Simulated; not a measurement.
## Au: the effect of functional

Au:

```xyz
2
Lattice="1.3825 -2.5038 0.0000 1.3825 2.5038 0.0000 0.0000 0.0000 4.7933" Properties=species:S:1:pos:R:3 pbc="T T T"
Au    1.3825    0.8279    1.1983
Au    1.3825   -0.8279    3.5950
```

This isn't the form of Au at room conditions, which is fcc.

The cell isn't the ideal one: volume scaled by 0.94.

Alike in all runs:

```yaml
Program: an electronic-structure code
Task: single point
Potentials_or_basis: all-electron LAPW, scalar-relativistic
Basis_error_allowed: 0.001 eV/atom
k_mesh: 11 × 11 × 6
Occupations: fermi-dirac, width 0.05 eV
Spin: no spin polarisation
```

```csv
functional,cutoff,pressure (GPa)
LDA,273 eV (chosen from the basis error),0.4
PBEsol,273 eV (chosen from the basis error),?
r2SCAN,274 eV (chosen from the basis error),10.7
```

What does the run with functional PBEsol give?

Pressure 5.3 GPa.

Time and hardware: 3 timed runs behind this (inputs of 2 atoms) took 92 s to 2 min of wall time each, on one thread of Arm Neoverse N1. The hosts were shared, and the program was a development build.
